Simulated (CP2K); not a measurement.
MgO2:

```xyz
12
Lattice="4.8286 0.0000 0.0000 0.0000 4.8286 0.0000 0.0000 0.0000 4.8286" Properties=species:S:1:pos:R:3 pbc="T T T"
Mg    0.0000    0.0000    0.0000
Mg    2.4143    0.0000    2.4143
Mg    2.4143    2.4143    0.0000
Mg    0.0000    2.4143    2.4143
O     2.8461    4.3968    0.4318
O     4.3968    0.4318    2.8461
O     0.4318    2.8461    4.3968
O     1.9825    1.9825    1.9825
O     2.8461    2.8461    2.8461
O     4.3968    1.9825    0.4318
O     0.4318    4.3968    1.9825
O     1.9825    0.4318    4.3968
```

The cell is a database's computed one.

Program: CP2K 2026.2. Alike in all runs: no spin polarisation; cell as given; k mesh 6 × 6 × 6.

Task: Order these runs on this cell by their pressure, lowest first.
A. level PBE; potentials or basis POTENTIAL_UZH Mg GTH-PBE-q10, O GTH-PBE-q6; TZVP-MOLOPT-PBE-GTH basis; smearing gaussian 0.012 eV; NGRIDS 5
B. level r2SCAN; potentials or basis POTENTIAL_UZH Mg GTH-SCAN-q10, O GTH-SCAN-q6; TZVP-MOLOPT-SCAN-GTH basis; smearing fermi-dirac 0.05 eV; NGRIDS 5; points a segment of the path (NPOINTS) 10; bands added on the path 6
C. level LDA; potentials or basis GTH_POTENTIALS Mg GTH-PADE-q10, O GTH-PADE-q6; TZVP-MOLOPT-PBE-GTH basis; smearing fermi-dirac 0.05 eV; NGRIDS 4; points a segment of the path (NPOINTS) 8; bands added on the path 2

Result: C (-2.2 GPa), B (2.5 GPa), A (8.7 GPa).

Caveats: the basis of atomic orbitals isn't converged, which shifts pressures, moduli and gaps.

Wall times with 12 atoms in the input: PBE single point, 53 s on one thread of Intel Xeon 6975P-C (Granite Rapids); LDA band structure, 97 s on one thread of Intel Xeon Platinum 8259CL (Skylake/Cascade Lake); r2SCAN band structure, 3.4 min on one thread of Intel Xeon 6975P-C (Granite Rapids). Launch command of the longest: `OMP_NUM_THREADS=1 cp2k.psmp -i mgo2_bands.inp -o mgo2_bands.out`. Each time covers all that its run computed. The hosts were shared with other jobs.
